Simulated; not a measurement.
Input and command of a calculation (plane waves; scalar-relativistic PAW potentials unless the input names others):

```yaml
crystal:
  lattice:
    - [0.0, 3.1449957508, 3.1449957508]
    - [3.1449957508, 0.0, 3.1449957508]
    - [3.1449957508, 3.1449957508, 0.0]
  atoms:
    - { symbol: Li, position: [0.0, 0.0, 0.0] }
    - { symbol: Li, position: [0.25, 0.25, 0.25] }
    - { symbol: Ga, position: [0.5, 0.5, 0.5] }
    - { symbol: Ga, position: [0.75, 0.75, 0.75] }
basis:
  ecutwfc: 500
kpoints:
  mp_grid: { grid: [1, 1, 1] }
hamiltonian:
  xc: r2scan
scf:
  occupations: { method: gaussian, width: 0.1 }
  max_iter: 60
output:
  forces: true
  eigenvalues: true
  stress: true
```

```bash
dft run input.yaml --threads 1 --pin off --max-ram 2560MiB --backend cpu --events-out ev --progress --plain --runs-dir out
```

Abridged log:
```
Pseudopotentials: kind: paw
Pseudopotential: Li, paw, valence charge 3, recommended cutoff 500 eV (meta_gga)
Pseudopotential: Ga, paw, valence charge 13, recommended cutoff 500 eV (meta_gga)
Functional definition: r2SCAN
Crystal: 4 atoms, lattice volume = 62.214 Å³
Basis set: ecut = 500 eV, 1591 PW (Γ), exchange–correlation on 144×144×144 points (64 copies of the dense FFT grid, shifted against one another)
Bands: 20, of which v1, the nominal top of the filled ones, is band 16 counted from 1 (15 counted from 0)
Symmetry: 48 space group operations
Space group: Fd-3m (ITA 227), of the structure as read, at distance tolerance 4.0e-5 Å
k-points: 1
Initial density: superposition of atomic densities (neutral atoms: chi_scale 0, normalization atom), corrected by the library's trained network
Initial wavefunctions: pseudopotential atomic-orbital guess
Functional: x = r2scan, c = r2scan; τ floored in thin density (d = 2e-4 eV/Å³)
SCF iter   1: F=—  HF=-7971.722334 eV  |F-HF|=—  |Δ(HF+E_count)|=         —  Δρ=3.94e-2  dr2=2.26e0  dr2_τ=2.92e-2  ethr=1.77e-3  ⟨swp⟩=5.0  Hψ=75  notcnv=0
SCF iter   2: F=—  HF=-7971.833070 eV  |F-HF|=—  |Δ(HF+E_count)|=   1.11e-1  Δρ=4.05e-2  dr2=6.07e-1  dr2_τ=6.51e-3  ethr=1.77e-3  ⟨swp⟩=3.0  Hψ=48  notcnv=0
SCF iter   3: F=—  HF=-7971.868835 eV  |F-HF|=—  |Δ(HF+E_count)|=   3.58e-2  Δρ=3.29e-2  dr2=2.65e-1  dr2_τ=1.94e-3  ethr=1.77e-3  ⟨swp⟩=2.0  Hψ=38  notcnv=0
SCF iter   4: F=—  HF=-7971.988170 eV  |F-HF|=—  |Δ(HF+E_count)|=   1.19e-1  Δρ=6.21e-3  dr2=2.73e-2  dr2_τ=4.79e-4  ethr=8.28e-4  ⟨swp⟩=3.0  Hψ=38  notcnv=0
SCF iter   5: F=—  HF=-7971.964779 eV  |F-HF|=—  |Δ(HF+E_count)|=   2.34e-2  Δρ=5.05e-4  dr2=1.13e-4  dr2_τ=4.50e-6  ethr=8.54e-5  ⟨swp⟩=2.0  Hψ=38  notcnv=0
SCF iter   6: F=—  HF=-7971.964987 eV  |F-HF|=—  |Δ(HF+E_count)|=   2.09e-4  Δρ=1.80e-4  dr2=1.82e-5  dr2_τ=1.35e-7  ethr=3.52e-7  ⟨swp⟩=2.0  Hψ=35  notcnv=0
SCF iter   7: F=—  HF=-7971.965009 eV  |F-HF|=—  |Δ(HF+E_count)|=   2.15e-5  Δρ=1.80e-4  dr2=8.37e-6  dr2_τ=6.52e-8  ethr=5.69e-8  ⟨swp⟩=2.0  Hψ=34  notcnv=0
SCF iter   8: F=—  HF=-7971.965010 eV  |F-HF|=—  |Δ(HF+E_count)|=   8.05e-7  Δρ=6.65e-5  dr2=1.09e-6  dr2_τ=3.43e-9  ethr=2.62e-8  ⟨swp⟩=1.0  Hψ=20  notcnv=0
SCF iter   9: F=-7971.965010 eV  HF=-7971.965010 eV  |F-HF|=2.72e-10  |Δ(HF+E_count)|=   8.53e-8  Δρ=1.56e-5  dr2=5.86e-8  dr2_τ=2.29e-10  ethr=3.13e-10  ⟨swp⟩=2.0  Hψ=74  notcnv=0
SCF 1 converged in 9 iterations: F = -7971.965010 eV  dr2 = 5.86e-8
SCF converged after 9 iterations
Free energy (F): -7971.965010 eV
Harris-Foulkes:  -7971.965010 eV  (|F-HF|=2.72e-10)
Internal energy: -7971.964646 eV  (E = F + TS)
E sigma→0 (E₀):  -7971.964828 eV
Entropy (-TS):   -0.000364 eV (-0.091 meV/atom)
Fermi energy:    8.867449 eV
--- Forces (eV/Å), atoms counted from 1 ---
  atom   1  Li     0.00000000     0.00000000     0.00000000
  atom   2  Li     0.00000000     0.00000000     0.00000000
  atom   3  Ga     0.00000000     0.00000000     0.00000000
  atom   4  Ga     0.00000000     0.00000000     0.00000000
--- Stress (GPa, compression-positive) ---
       25.324407       0.000000       0.000000
        0.000000      25.324407       0.000000
        0.000000       0.000000      25.324407
  P = ⅓ Tr σ = 25.3244 GPa (253.244 kbar)
```

Question: Find the fault.

Answer: The fault is one k-point for a small cell (kpoints.mp_grid.grid: [12, 12, 12] → [1, 1, 1], the first being the value of the sound run). Setting it back cures it. The run converged all the same, with an energy at zero smearing 5.1 eV/atom above the reference's, pressure 25.32 GPa, largest force 0.000 eV/Å, gap on the mesh 0.50 eV, so convergence alone doesn't show that an input is right. A reference run from the same start on usual settings converged with pressure -2.50 GPa, largest force 0.000 eV/Å, no gap on the mesh.

Time: 1.8 s on 1 thread of Intel(R) Xeon(R) Platinum 8488C (Sapphire Rapids), on a shared host, peak memory 0.5 GiB.